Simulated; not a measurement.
The system is CaFe2P2.

```
CELL_PARAMETERS angstrom
-1.92750 1.92750 4.99250
1.92750 -1.92750 4.99250
1.92750 1.92750 -4.99250
ATOMIC_POSITIONS crystal
Fe 0.25000 0.75000 0.50000
Fe 0.75000 0.25000 0.50000
Ca 0.00000 0.00000 0.00000
P 0.63570 0.63570 0.00000
P 0.36430 0.36430 0.00000
```

Base run:

| Item | Value |
| --- | --- |
| Program | unnamed code |
| Functional | PBE |
| Potentials or basis | built-in PAW |
| Cutoff | 420 eV (not typed: the program's choice for these potentials) |
| k mesh | 8 × 8 × 8 |
| Occupations | fermi-dirac, width 0.05 eV |
| Spin | collinear spin, ferromagnetic start |
| Starting moments | [3.75, 3.75, 0.0, 0.0, 0.0] μB |
| Fixed moment | 7.5 μB |

Its results: pressure 20.5 GPa; site moments Fe +2.83; Ca +0.19; P +0.23 μB; largest force 2.181 eV/Å.

Q: After a change of settings the same cell gave: pressure 29.4 GPa; site moments Fe +3.14; Ca +0.33; P +0.34 μB; largest force 2.410 eV/Å. Which change was it?
A. fixed moment from 7.5 μB to 1.5 μB; moments at the start from [3.75, 3.75, 0.0, 0.0, 0.0] to [0.75, 0.75, 0.0, 0.0, 0.0]
B. fixed moment from 7.5 μB to 4.5 μB; moments at the start from [3.75, 3.75, 0.0, 0.0, 0.0] to [2.25, 2.25, 0.0, 0.0, 0.0]
C. fixed moment from 7.5 μB to 12 μB; moments at the start from [3.75, 3.75, 0.0, 0.0, 0.0] to [6.0, 6.0, 0.0, 0.0, 0.0]
D. fixed moment from 7.5 μB to 9 μB; moments at the start from [3.75, 3.75, 0.0, 0.0, 0.0] to [4.5, 4.5, 0.0, 0.0, 0.0]

A: D.

Caveats: the total moment is fixed, so each spin has its own Fermi level; only a ferromagnetic start was run, and an antiferromagnetic order may lie lower in energy; forces of over 1 eV/Å show positions far from the minimum, so gaps and moduli don't describe the material at rest; the thresholds are loose for stress; the pressure on the cell as given is tens of GPa (some runs).

Cost: 7 timed runs behind this (PBE single point; inputs of 5 atoms) needed 9.7 to 15 s of wall time each (median 14 s), on 2 threads of Arm Neoverse V2. Launch command: `dft run input.yaml --threads 2 --pin off --max-ram 5632MiB --backend cpu --events-out ev --progress --plain --runs-dir out`. The hosts were shared, so the times are rough. The program was a development build.
